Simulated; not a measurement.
## Equation of state of Ba$_{2}$HN from a dense series

```
CELL_PARAMETERS angstrom
2.01300 1.16221 6.83100
-2.01300 1.16221 6.83100
0.00000 -2.32441 6.83100
ATOMIC_POSITIONS crystal
Ba 0.24004 0.24004 0.24004
Ba 0.75996 0.75996 0.75996
H 0.00000 0.00000 0.00000
N 0.50000 0.50000 0.50000
```

Atom numbers follow the list: Ba1, Ba2, H3, N4.

The cell is a measured one (Crystallography Open Database entry 4030485); the temperature and pressure of the measurement aren't taken into account, and nothing was relaxed.

Spin–orbit coupling is left out, though it moves levels of the heavy atoms by tenths of an eV or more.

Level of theory: DFT, PBEsol, all-electron LAPW, scalar-relativistic.

Sampling and basis: a Γ-centred 9×9×9 k mesh, Fermi–Dirac smearing of 0.01 eV, basis error target 1 meV/atom, no spin polarisation.

The cell is scaled evenly. Fractional coordinates are held (clamped ions).

```
V (Å³/atom)  P (GPa)
     22.534     1.03
     23.492    -1.01
     23.732    -1.45
     23.972    -1.87
     24.212    -2.27
     24.451    -2.65
     24.931    -3.35
     25.410    -3.98
```

(1) Fit a third-order Birch–Murnaghan curve to the pressures.

(2) Predict the pressure at the withheld volume, 23.013 Å³/atom.

Answers

(1) P = (3B0/2)(y^(7/2) − y^(5/2))[1 + (3/4)(B0′ − 4)(y − 1)] with y = (V0/V)^(2/3) fits within 0.01 GPa for V0 = 22.993 Å³/atom, B0 = 48.9 GPa and B0′ = 4.14.

(2) There y = 0.9994, so the fit gives -0.04 GPa; the run gave -0.04 GPa.

Time and hardware: 9 timed runs behind this (inputs of 4 atoms) took 81 s to 2 min of wall time each (median 92 s), on one thread of AMD EPYC 7R43 (Zen 3) or Arm Neoverse V1. Launch command: `dft run input.yaml --threads 1 --pin off --max-ram 4096MiB --backend cpu --events-out ev --progress --plain --runs-dir out`. The hosts were shared, so the times are rough. The program was a development build.
